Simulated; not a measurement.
# Notes on MgCdC₂O₆

```
Cd Mg C O
1.0
     2.39541    4.14896    0.00000
    -2.39541    4.14896    0.00000
     0.00000   -2.76598    5.22875
Cd Mg C O
1 1 2 6
Direct
  0.00000 0.00000 0.00000
  0.50000 0.50000 0.50000
  0.24350 0.24350 0.73050
  0.75650 0.75650 0.26950
  0.76180 0.76620 0.83670
  0.30870 0.76180 0.83670
  0.76620 0.30870 0.83670
  0.23820 0.23380 0.16330
  0.69130 0.23820 0.16330
  0.23380 0.69130 0.16330
```

Level: PBE, no spin polarisation; 420 eV; 6×6×6 Γ-centred mesh; cold occupations (width 0.0191 eV); the program, fixed geometry.

**Contacts.** Cd–O at 1.73 Å: least valence density 1.53 e/Å³ and ELF 0.38 there. Mg–O at 2.16 Å: least valence density 0.20 e/Å³ and ELF 0.04 there. C–O at 2.45 Å: least valence density 0.21 e/Å³ and ELF 0.18 there. These are pseudo-fields; inside the PAW spheres they differ from the all-electron ones.
**Formation energy.** 2.23 eV an atom against the elements' usual phases (free molecules for gases, crystals otherwise, with no correction for O₂ or N₂), so at this geometry it isn't bound against them. Relaxing would lower it.
**Stress.** The pressure is 44.8 GPa (compression positive), so with the atoms held at these fractions the cell would first expand; the forces are large, so a full relaxation may end otherwise. The principal stresses 23.8, 55.4, 55.4 GPa differ, so its shape would change too.
**Charges.** Bader charges in e: Mg +1.75, Cd +2.06, C +0.28, O -0.73. In the mean Cd gives up most and O takes most.
**Electronic structure.** It is a metal, with about 5.1 states/eV a cell as the mean within 0.25 eV of the Fermi level, mostly O p (72 %) and C p (24 %).

Origin: a database entry at a rescaled volume. Caveats: many states at the Fermi level without spin polarisation, so a magnetic state may lie lower; forces this large suggest misplaced atoms in the database entry; atoms or cell far from equilibrium.

Time and hardware: the run behind this (10 atoms in its input) needed 85 s of wall time on one thread (processor not recorded). The program was a development build.
